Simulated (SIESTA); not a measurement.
# VO2 under changes of volume

One of the cells (11.418 Å³/atom); the others are scaled copies at fixed shape and fractional positions:

```
V O
1.0
     6.01500   -1.84650    0.00000
     6.01500    1.84650    0.00000
    -1.78036    0.00000    6.16820
V O
4 8
Cartesian
  -0.0673 0.0000 4.3177
  10.3170 0.0000 1.8505
  1.8563 0.0000 1.6963
  8.3934 0.0000 4.4719
  2.0356 0.0000 3.8675
  8.2141 0.0000 2.3007
  0.0729 0.0000 2.4981
  10.1767 0.0000 3.6701
  1.6321 0.0000 0.0555
  8.6176 0.0000 6.1127
  3.8243 0.0000 1.6716
  6.4254 0.0000 4.4966
```

| Property | Result |
| --- | --- |
| Program | SIESTA 5.4.2 |
| Functional | PBE |
| Potentials or basis | PseudoDojo 0.4 standard (PBE files) |
| Basis | DZP (energy shift 0.01 Ry) |
| Grid cutoff | 800 Ry |
| Energy shift | 0.01 Ry |
| k mesh | 6 × 6 × 4 |
| Occupations | fermi-dirac, width 0.05 eV |
| Spin | collinear spin, ferromagnetic start |
| Starting moments | [2.0, 2.0, 2.0, 2.0, 0.0, 0.0, 0.0, 0.0, 0.0, 0.0, 0.0, 0.0] μB |

| volume (Å³/atom) | energy over the lowest point (meV/atom) | pressure (GPa) | largest force (eV/Å) |
| --- | --- | --- | --- |
| 10.733 | 52.92 | 20.0 | 3.998 |
| 10.961 | ? | ? | ? |
| 11.190 | 12.26 | 9.0 | 3.446 |
| 11.418 | 2.97 | 4.2 | 3.194 |
| 11.646 | 0.00 | 0.0 | 2.956 |
| 11.875 | 2.76 | -3.8 | 2.746 |

Q: What does the run at 10.961 Å³/atom give?

A: Energy over the lowest point 28.66 meV/atom; pressure 14.2 GPa; largest force 3.718 eV/Å.

Worked out: A Birch-Murnaghan fit of order 3 (a polynomial in V^(-2/3)) to the other rows has its minimum at 11.65 Å³/atom with B0 = V·E''(V) = 204 GPa and B' = 4.4 at fixed shape and positions, which overstates the stiffness. It gives 28.69 meV/atom at 10.961 Å³/atom, against the run's 28.66, and -dE/dV = 14.2 GPa, against 14.2.

Energies are extrapolated to zero smearing.

Caveats: semicore shells carry a single zeta, which can move pressures by several GPa and volumes by a few percent; the basis of atomic orbitals isn't converged, which shifts pressures, moduli and gaps; forces of over 1 eV/Å show positions far from the minimum, so gaps and moduli don't describe the material at rest.

Time and hardware: 6 timed runs behind this (PBE single point; inputs of 12 atoms) took 8.3 to 9.2 min of wall time each (median 8.7 min), on one thread of Arm Neoverse V1. Launch command of the longest: `siesta VO2.fdf > VO2.out 2>&1`. The hosts were shared with other jobs.
